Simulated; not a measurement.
The system is NbB2.

```
CELL_PARAMETERS angstrom
3.08600 0.00000 0.00000
-1.54300 2.67255 0.00000
0.00000 0.00000 3.30600
ATOMIC_POSITIONS crystal
Nb 0.00000 0.00000 0.00000
B 0.66667 0.33333 0.50000
B 0.33333 0.66667 0.50000
```

Program: an electronic-structure code. Alike in all runs: task band structure; potentials or basis built-in PAW; no spin polarisation; cell as given; k mesh 10 × 10 × 8; smearing fermi-dirac 0.05 eV.

Q: Order these runs on this cell by their pressure, lowest first.
A. level r2SCAN; cutoff (eV) 500
B. level BLYP; cutoff (eV) 420
C. level revPBE; cutoff (eV) 420

A: A (4.8 GPa), C (9.4 GPa), B (15.1 GPa).

Caveats: the PAW data sets come from PBE, with cores solved anew for the run's functional, which leaves a small shift of forces and pressure; so large a pressure means that the cell lies far from this level's equilibrium, or that cutoff or potentials fall short (some runs).

Runs at the PBE level aren't shown here.

Wall time of the runs with 3 atoms in the input: BLYP band structure, 0.75 s; revPBE band structure, 0.81 s; r2SCAN band structure, 1.3 s. They ran on 2 threads of AMD EPYC 9R45 (Zen 5). This isn't a like-for-like benchmark. The hosts were shared, and the program was a development build.
